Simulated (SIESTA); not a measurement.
TiMo under changes of volume

One of the cells (15.989 Å³/atom); the others are scaled copies at fixed shape and fractional positions:

```
Mo Ti
1.0
     1.59357   -2.36042    0.00000
     1.59357    2.36042    0.00000
     0.00000    0.00000    4.25072
Mo Ti
1 1
Direct
  0.00000 0.00000 0.00000
  0.50000 0.50000 0.50000
```

The cell comes from a database or a generator and needn't be the stable form of this composition.

* Program: SIESTA 5.4.2
* Functional: LDA
* Potentials or basis: PseudoDojo 0.4 standard (LDA files)
* Basis: DZP (energy shift 0.003 Ry; two zetas on semicore shells)
* Grid cutoff: 800 Ry
* Energy shift: 0.003 Ry
* k mesh: 10 × 10 × 6
* Occupations: fermi-dirac, width 0.05 eV
* Spin: no spin polarisation

```tsv
volume (Å³/atom)	energy over the lowest point (meV/atom)	pressure (GPa)
15.030	0.00	1.4
15.350	1.67	-2.8
15.669	11.30	-6.6
15.989	28.05	-10.0
16.309	?	?
16.629	80.30	-15.9
16.948	114.65	-18.3
```

Q: What does the run at 16.309 Å³/atom give?

A: Energy over the lowest point 51.25 meV/atom; pressure -13.0 GPa.

Worked out: A Birch-Murnaghan fit of order 3 (a polynomial in V^(-2/3)) to the other rows has its minimum at 15.12 Å³/atom with B0 = V·E''(V) = 200 GPa and B' = 3.7 at fixed shape and positions, which overstates the stiffness. It gives 51.24 meV/atom at 16.309 Å³/atom, against the run's 51.25, and -dE/dV = -13.1 GPa, against -13.0.

Energies are extrapolated to zero smearing.

Caveats: the basis of atomic orbitals isn't converged, which shifts pressures, moduli and gaps.

Run times: 7 timed runs behind this (LDA single point; inputs of 2 atoms) needed 97 s to 1.8 min of wall time each (median 1.7 min), on one thread of Arm Neoverse V2. Launch command of the longest: `siesta < TiMo.fdf > TiMo.out 2>&1`. The hosts were shared with other jobs.
